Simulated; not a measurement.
The system is RbCl.

```
Rb Cl
1.0
     3.93597    0.00000    0.00000
     0.00000    3.93597    0.00000
     0.00000    0.00000    3.93597
Rb Cl
1 1
Direct
  0.00000 0.00000 0.00000
  0.50000 0.50000 0.50000
```

Measurements of this composition are mostly on another form, of space group No. 225.

* Program: an electronic-structure code
* Task: relaxation of cell and atoms
* Functional: PBE
* Potentials or basis: built-in PAW
* Cutoff: 420 eV (not typed: the program's choice for these potentials)
* k mesh: 7 × 7 × 7
* Occupations: fermi-dirac, width 0.05 eV
* Spin: no spin polarisation

At the start: volume 30.49 Å³/atom.

Question: Where does the relaxation end?

Answer: It ends after 4 steps and the volume is 31.96 Å³/atom (+4.8 %); space group Pm-3m (No. 221, to 0.05 Å).

Step by step:
```
step  energy change (eV)  largest force (eV/Å)  volume (Å³)
   1              0.0000                0.0000        60.98
   2             -0.0061                0.0000        62.36
   3             -0.0085                0.0000        63.93
   4             -0.0086                0.0000        63.93
```

Final structure:
```
CELL_PARAMETERS angstrom
3.99847 0.00000 0.00000
0.00000 3.99847 0.00000
0.00000 0.00000 3.99847
ATOMIC_POSITIONS crystal
Rb 0.00000 0.00000 0.00000
Cl 0.50000 0.50000 0.50000
```

Caveat: the plane-wave basis is chosen anew once the cell has moved, so the energies of steps on either side of that aren't comparable.

Cost: the PBE cell relaxation behind this (2 atoms in its input) took 2.3 s (wall time) on 2 threads of Arm Neoverse V2, with a peak memory of 0.29 GiB. The command was `dft run input.yaml --threads 2 --pin off --max-ram 5632MiB --backend cpu --events-out ev --progress --plain --runs-dir out`. The host was shared with other jobs. The program was a development build.
